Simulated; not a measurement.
Two inputs for Hg6S4Br3Cl

Cell: an entry of the Crystallography Open Database (COD), its atoms then relaxed with PBE in this cell.

```cif
data_structure
_symmetry_space_group_name_H-M 'P 1'
_symmetry_Int_Tables_number 1
_cell_length_a 10.0379
_cell_length_b 10.0379
_cell_length_c 10.2690
_cell_angle_alpha 112.636
_cell_angle_beta 112.636
_cell_angle_gamma 54.795
_cell_volume 761.87
loop_
_atom_site_label
_atom_site_type_symbol
_atom_site_fract_x
_atom_site_fract_y
_atom_site_fract_z
_atom_site_occupancy
Hg1 Hg 0.89879 0.36533 0.50352 1
Hg2 Hg 0.63467 0.10121 0.49648 1
Hg3 Hg 0.10121 0.63467 0.49648 1
Hg4 Hg 0.36533 0.89879 0.50352 1
Hg5 Hg 0.72021 0.72021 0.79032 1
Hg6 Hg 0.27979 0.27979 0.20968 1
Hg7 Hg 0.57475 0.57475 0.22380 1
Hg8 Hg 0.42525 0.42525 0.77620 1
Hg9 Hg 0.69887 0.15068 0.20033 1
Hg10 Hg 0.84932 0.30113 0.79967 1
Hg11 Hg 0.30113 0.84932 0.79967 1
Hg12 Hg 0.15068 0.69887 0.20033 1
S13 S 0.83111 0.30799 0.24140 1
S14 S 0.69201 0.16889 0.75860 1
S15 S 0.16889 0.69201 0.75860 1
S16 S 0.30799 0.83111 0.24140 1
S17 S 0.96326 0.44011 0.76550 1
S18 S 0.55989 0.03674 0.23450 1
S19 S 0.03674 0.55989 0.23450 1
S20 S 0.44011 0.96326 0.76550 1
Br21 Br 0.25150 0.25150 0.49705 1
Br22 Br 0.74850 0.74850 0.50295 1
Br23 Br 0.00000 0.00000 0.50000 1
Br24 Br 0.50000 0.50000 0.50000 1
Br25 Br 0.62564 0.62564 0.98977 1
Br26 Br 0.37436 0.37436 0.01023 1
Cl27 Cl 0.88299 0.88299 0.00276 1
Cl28 Cl 0.11701 0.11701 0.99724 1
```

Atoms are numbered from 1 in the order listed; like atoms form one site, named after its first atom.

Reference run. The numbers come from a DFT calculation (PBE, plane waves and PAW, scalar-relativistic, 420 eV cutoff, Γ-centred 4×4×3 k-points, Fermi–Dirac smearing 0.02 eV).

**Question.** The input is changed as follows: `scf.occupations.width`: 0.02 → not typed; `scf.occupations.method`: fermi_dirac → tetrahedron. What happens to V_zz (10²¹ V/m²) and η?

**Answer.** 

| site | atom | V_zz reference | η reference | V_zz changed | η changed |
| --- | --- | --- | --- | --- | --- |
| Hg1 | 1 | -46.4 | 0.14 | -46.4 | 0.14 |
| Hg5 | 5 | -42.5 | 0.36 | -42.5 | 0.36 |
| Hg7 | 7 | -45.0 | 0.28 | -45.0 | 0.28 |
| Hg9 | 9 | -43.4 | 0.38 | -43.4 | 0.38 |
| S13 | 13 | -5.85 | 0.07 | -5.85 | 0.07 |
| S17 | 17 | -5.94 | 0.11 | -5.94 | 0.11 |
| Br21 | 21 | -6.84 | 0.10 | -6.84 | 0.10 |
| Br23 | 23 | -6.47 | 0.07 | -6.47 | 0.07 |
| Br24 | 24 | -4.91 | 0.35 | -4.91 | 0.35 |
| Br25 | 25 | 10.73 | 0.73 | 10.73 | 0.73 |
| Cl | 27 | -7.74 | 0.48 | -7.74 | 0.48 |

All printed values agree. The gap of 1.6 eV is far wider than the smearing, so the levels stay full or empty whatever the smearing's form; with a small gap this would fail. New warnings: band table not solved further, tetrahedron derivatives may miss energy slope.

On the reference run: Spin–orbit coupling is left out, which by the program's warning shifts gradients at and beside heavy atoms such as Hg by some per cent, and by up to a factor of two.

Run times: of two timed runs behind this (inputs of 28 atoms), the shorter took 25 s of wall time and the longer 67 s, on 4 threads of Intel Xeon 6975P-C (Granite Rapids). Launch command: `dft run input.yaml --threads 4 --pin off --max-ram 8192MiB --backend cpu --events-out ev --progress --plain --runs-dir out`. The hosts were shared with other jobs. The program was a development build.
